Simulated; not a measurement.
YSb:

```xyz
2
Lattice="0.0000 3.0950 3.0950 3.0950 0.0000 3.0950 3.0950 3.0950 0.0000" Properties=species:S:1:pos:R:3 pbc="T T T"
Sb    0.0000    0.0000    0.0000
Y     3.0950    3.0950    3.0950
```

Base run:

| Item | Value |
| --- | --- |
| Program | unnamed code |
| Functional | PBEsol |
| Potentials or basis | all-electron LAPW, scalar-relativistic |
| Cutoff | 182 eV (chosen from the basis error) |
| Basis error allowed | 0.001 eV/atom |
| k mesh | 8 × 8 × 8 |
| Occupations | fermi-dirac, width 0.05 eV |
| Spin | no spin polarisation |

Its results: pressure -2.1 GPa.

Task: The run is repeated on the same cell with these changes: functional from PBEsol to LDA. What comes out?

Result: Pressure -3.9 GPa.

LDA binds more tightly than PBEsol, so the same cell stands under less pressure.

Time and hardware: of two timed runs behind this (inputs of 2 atoms), the shorter took 9.2 s of wall time and the longer 9.3 s, on one thread of Intel Xeon Platinum 8488C (Sapphire Rapids). The hosts were shared with other jobs. The program was a development build.
